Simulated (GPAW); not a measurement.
TiRh3: single point with PBEsol

Crystal: TiRh3.

```
CELL_PARAMETERS angstrom
3.82200 0.00000 0.00000
0.00000 3.82200 0.00000
0.00000 0.00000 3.82200
ATOMIC_POSITIONS crystal
Rh 0.50000 0.50000 0.00000
Rh 0.50000 0.00000 0.50000
Rh 0.00000 0.50000 0.50000
Ti 0.00000 0.00000 0.00000
```

- Program: GPAW 26.7.0
- Task: single point
- Functional: PBEsol
- Potentials or basis: PAW data sets generated in the run's folder for this functional
- Cutoff: 600 eV
- Basis: pw
- k mesh: 7 × 7 × 7
- Occupations: fermi-dirac, width 0.05 eV
- Spin: no spin polarisation
- Maxiter: 150

| Quantity | Value |
| --- | --- |
| Pressure | -2.8 GPa |
| Band gap on the k mesh | none (metal or under the smearing width) |

Levels at points of the mesh, in eV from the Fermi level:
```tsv
k point	band 26	band 27	band 28	band 29	band 30	band 31
(0.00, 0.00, 0.00)	0.84	1.33	1.33	1.33	2.69	2.69
```

Wall time 46 s on 1 thread of Arm Neoverse V2, with other jobs on the host, peak memory 0.2 GiB.
